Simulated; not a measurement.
Relax this structure to zero stress and force, keeping its symmetry:

```cif
data_structure
_symmetry_space_group_name_H-M 'P4/mmm'
_symmetry_Int_Tables_number 123
_cell_length_a 3.0879
_cell_length_b 3.0879
_cell_length_c 3.7913
_cell_angle_alpha 90.000
_cell_angle_beta 90.000
_cell_angle_gamma 90.000
_cell_volume 36.15
loop_
_atom_site_label
_atom_site_type_symbol
_atom_site_symmetry_multiplicity
_atom_site_Wyckoff_symbol
_atom_site_fract_x
_atom_site_fract_y
_atom_site_fract_z
_atom_site_occupancy
Hg1 Hg 1 a 0.00000 0.00000 0.00000 1
Pd1 Pd 1 d 0.50000 0.50000 0.50000 1
```

Method: DFT PBE, scalar-relativistic, plane waves, PAW.

Plane waves to 420 eV, a k mesh through Γ of 14×14×12 on the computed 2-atom cell and Gaussian smearing (0.10 eV); no spin polarisation.

**Question.** What does it relax to?

**Answer.** The volume drops by 0.08 Å³/atom to 17.99 Å³/atom, and the energy falls by 0.4 meV/atom. Final structure:
```cif
data_structure
_symmetry_space_group_name_H-M 'P4/mmm'
_symmetry_Int_Tables_number 123
_cell_length_a 3.0701
_cell_length_b 3.0701
_cell_length_c 3.8178
_cell_angle_alpha 90.000
_cell_angle_beta 90.000
_cell_angle_gamma 90.000
_cell_volume 35.98
loop_
_atom_site_label
_atom_site_type_symbol
_atom_site_symmetry_multiplicity
_atom_site_Wyckoff_symbol
_atom_site_fract_x
_atom_site_fract_y
_atom_site_fract_z
_atom_site_occupancy
Hg1 Hg 1 a 0.00000 0.00000 0.00000 1
Pd1 Pd 1 d 0.50000 0.50000 0.50000 1
```

Course of the relaxation (steps run on the plane waves of an earlier cell, and the basis is chosen afresh near the end, so energy and pressure can step there; trial steps that raised the energy were taken back; energies are free energies):

```csv
step,E − E_final (meV/atom),P (GPa),V (Å³/atom)
1,0.4,-0.51,18.07
2,0.3,0.79,17.87
3,0.0,0.09,17.98
4,0.0,0.03,17.99
5,0.0,0.00,17.99
6,0.0,0.00,17.99
```

Spin–orbit coupling is left out, which can shift energies with elements as heavy as these.

Cost: 1 run of about 0.92 core-minutes, on Arm Neoverse V2 (shared hosts).